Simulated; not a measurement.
A calculation with the program of NbRu (ASE script, structure from a CIF):

The input run.py:

```python
import json

import ase.io
import numpy as np

import dft as az

atoms = ase.io.read("NbRu.cif")
atoms.info.pop("occupancy", None)

calculation = (
    az.Crystal.from_ase(atoms)
    .calculation()
    .kpoints(8, 8, 8)
    .functional("r2scan", dispersion="d3bj")
    .pseudopotentials(kind="paw")
    .occupations(method="methfessel_paxton", width=0.15)
    .relax(force_tolerance=0.01, max_steps=40, cell=True, stress_tolerance=0.05)
    .density()
    .potential()
    .output_files(volumetric_format="npy")
    .electron_localization_function()
    .forces()
    .stress()
)
outcome = calculation.run(threads=2, events_out="events.jsonl")

report = outcome.report
for line in open("events.jsonl"):
    event = json.loads(line)
    if event["event"] == "scf_iter":
        d = event["data"]
        print(f"SCF {d['iter']:3d}  HF = {d['harris_foulkes_ev']:.6f} eV  dr2 = {d['dr2_ev']:.2e} eV")
    elif event["event"] in ("relax_step", "md_step"):
        d = event["data"]
        print(f"{event['event']} {d['step']:3d}  E = {d['lagrangian_ev']:.6f} eV")
np.set_printoptions(precision=5, suppress=True, linewidth=110)
print("converged:", report["converged"], "after", report["n_iterations"], "iterations")
print(f"free energy {report['free_energy_ev']:.6f} eV, Fermi level {report['fermi_energy_ev']:.4f} eV")
for key in ("band_edges_ev", "magnetization_mub", "site_moments_mub", "site_moments_nc_mub", "forces_ev_ang",
                "stress_gpa", "kpoints_frac", "eigenvalues_ev"):
    if report.get(key) is not None:
        print(key, np.array(report[key]), sep="\n")
```

NbRu.cif

```cif
data_NbRu
_cell_length_a 3.18400000
_cell_length_b 3.18400000
_cell_length_c 3.18400000
_cell_angle_alpha 90.00000000
_cell_angle_beta 90.00000000
_cell_angle_gamma 90.00000000
_space_group_name_H-M_alt 'Pm-3m'
_space_group_name_Hall '-P 4 2 3'
_space_group_IT_number 221
loop_
_space_group_symop_operation_xyz
'x,y,z'
'-x,-y,-z'
'-y,x,z'
'y,-x,-z'
'-x,-y,z'
'x,y,-z'
'y,-x,z'
'-y,x,-z'
'x,-y,-z'
'-x,y,z'
'-y,-x,-z'
'y,x,z'
'-x,y,-z'
'x,-y,z'
'y,x,-z'
'-y,-x,z'
'z,x,y'
'-z,-x,-y'
'z,-y,x'
'-z,y,-x'
'z,-x,-y'
'-z,x,y'
'z,y,-x'
'-z,-y,x'
'-z,x,-y'
'z,-x,y'
'-z,-y,-x'
'z,y,x'
'-z,-x,y'
'z,x,-y'
'-z,y,x'
'z,-y,-x'
'y,z,x'
'-y,-z,-x'
'x,z,-y'
'-x,-z,y'
'-y,z,-x'
'y,-z,x'
'-x,z,y'
'x,-z,-y'
'-y,-z,x'
'y,z,-x'
'-x,-z,-y'
'x,z,y'
'y,-z,-x'
'-y,z,x'
'x,-z,y'
'-x,z,-y'
loop_
_atom_site_label
_atom_site_type_symbol
_atom_site_symmetry_multiplicity
_atom_site_Wyckoff_symbol
_atom_site_fract_x
_atom_site_fract_y
_atom_site_fract_z
_atom_site_occupancy
Ru1 Ru 1 b 0.5000000000 0.5000000000 0.5000000000 1
Nb1 Nb 1 a 0.0000000000 0.0000000000 0.0000000000 1
```

Potentials or basis: built-in PAW.

Run with:

```bash
$ python run.py
```

**Question.** Write the same calculation in another form: native input, structure typed inline.

**Answer.** As run:

File input.yaml:

```yaml
crystal:
  lattice:
    - [3.184, 0.0, 0.0]
    - [0.0, 3.184, 0.0]
    - [0.0, 0.0, 3.184]
  atoms:
    - { symbol: Ru, position: [0.5, 0.5, 0.5] }
    - { symbol: Nb, position: [0.0, 0.0, 0.0] }
hamiltonian:
  xc: r2scan
  pseudopotentials: { kind: paw }
  dispersion: d3bj
kpoints:
  mp_grid: { grid: [8, 8, 8] }
scf:
  occupations: { method: methfessel_paxton, width: 0.15 }
output:
  forces: true
  stress: true
relax:
  f_tol: 0.01
  max_steps: 40
  cell: { stress_tol: 0.05 }
```

Potentials or basis: built-in PAW.

Command:

```console
$ dft run input.yaml --threads 2 --pin off --max-ram 5120MiB --backend cpu --events-out ev --progress --plain --runs-dir out
```

Both were run:

|  | ASE script, structure from a CIF | native input, structure typed inline |
| --- | --- | --- |
| Relaxed volume | 15.57 Å³/atom | 15.57 Å³/atom |
| Relaxed cell | a = 3.146 Å, b = 3.146 Å, c = 3.146 Å, α = 90.00°, β = 90.00°, γ = 90.00° | a = 3.146 Å, b = 3.146 Å, c = 3.146 Å, α = 90.00°, β = 90.00°, γ = 90.00° |
| Space group after relaxing (to 0.05 Å) | Pm-3m (No. 221) | Pm-3m (No. 221) |
| Energy gained by relaxing | 15.4 meV/atom | 15.4 meV/atom |
| Ionic steps | 4 | 4 |
| Pressure after relaxing | 0.0 GPa | 0.0 GPa |

Keys that steer only the numerical path or the files written may differ.

Caveat: the plane-wave basis is chosen anew once the cell has moved, so the energies of steps on either side of that aren't comparable; the PAW data sets come from PBE, with cores solved anew for the run's functional, which leaves a small shift of forces and pressure; the dispersion damping was fitted for another functional or another form of the correction.

Timing: of two timed runs behind this (r2SCAN+D3(BJ) cell relaxation; inputs of 2 atoms), the shorter took 7.9 s of wall time and the longer 9.3 s, on 2 threads of Arm Neoverse V1. The hosts were shared, and the program was a development build.
